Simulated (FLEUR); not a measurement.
FeSi2 (Linzhiite):

```
Fe Si
1.0
     2.68400    0.00000    0.00000
     0.00000    2.68400    0.00000
     0.00000    0.00000    5.12800
Fe Si
1 2
Direct
  0.00000 0.00000 0.00000
  0.50000 0.50000 0.73000
  0.50000 0.50000 0.27000
```

Base run:

```yaml
Program: FLEUR MaX-R8.1 (later development tree)
Functional: LDA
Potentials_or_basis: all-electron
Basis: FLAPW
Kmax: 5.13 1/bohr
k_mesh: 8 × 8 × 4
Occupations: fermi-dirac, width 0.05 eV
Spin: collinear spin, ferromagnetic start
Starting_moments: "[3.0, 0.0, 0.0] μB"
Hubbard_terms: Fe d U = 4 eV
```

Its results: band gap on the k mesh none (metal or under the smearing width); net moment 1.31 μB per cell; site moments Fe +1.48; Si -0.04 μB.

The run is repeated on the same cell with these changes: hubbard terms from Fe d U = 4 eV to Fe d U = 1 eV. What comes out?

Band gap on the k mesh none (metal or under the smearing width); net moment -0.10 μB per cell; site moments Fe -0.11; Si +0.00 μB.

Caveats: the U is typed as a test and isn't derived for this compound.

Run times: of two timed runs behind this (LDA+U single point; inputs of 3 atoms), the shorter took 5.8 min of wall time and the longer 9.4 min, on one thread of Arm Neoverse V2. Launch command: `inpgen -f crystal.txt -profile fastHighL; fleur_MPI`. The hosts were shared with other jobs.
